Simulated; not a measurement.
Band structure of TaN

```
Ta N
1.0
     0.00000    2.17900    2.17900
     2.17900    0.00000    2.17900
     2.17900    2.17900    0.00000
Ta N
1 1
Direct
  0.50000 0.50000 0.50000
  0.00000 0.00000 0.00000
```

Atoms are numbered in the order listed.

The geometry is COD entry 2310957, unchecked; take it as a test cell.

No spin–orbit coupling, which matters for the heavy atoms here.

Theory: DFT, r2SCAN, all-electron LAPW, scalar-relativistic.

Numerical set-up: a Γ-centred 9×9×9 k mesh, Fermi–Dirac smearing of 0.02 eV, basis error target 0.5 meV/atom, no spin polarisation.

Points in fractions of the reciprocal vectors of this cell: Γ (0, 0, 0), X (0.5, 0, 0.5), U (0.625, 0.25, 0.625), K (0.375, 0.375, 0.75), L (0.5, 0.5, 0.5), W (0.5, 0.25, 0.75). The path joins them by straight lines in the order Γ–X–U–K–Γ–L–W–X; legs that retrace an earlier one aren't tabulated. Energies are in eV from the Fermi level.

(1) List the levels at U between -20 and 0 eV.

(2) List the levels at K between -20 and 0 eV.

(3) List the levels at W between -20 and 0 eV.

(4) What is the band gap?

Results:

(1) -18.21, -8.13, -7.22, -6.59, -2.28.

(2) -18.21, -8.13, -7.22, -6.59, -2.28.

(3) -18.15, -7.91, -7.19 (×2), -0.12 (×2).

(4) none: bands cross the Fermi level, a metal.

Timing: a run of the calculation behind this (2 atoms in its input) took 6.8 s on one thread of AMD EPYC 9R45 (Zen 5), with a peak memory of 0.48 GiB. Command: `dft run input.yaml --threads 1 --pin off --max-ram 2048MiB --backend cpu --events-out ev --progress --plain --runs-dir out`. The host was shared, and the program was a development build.
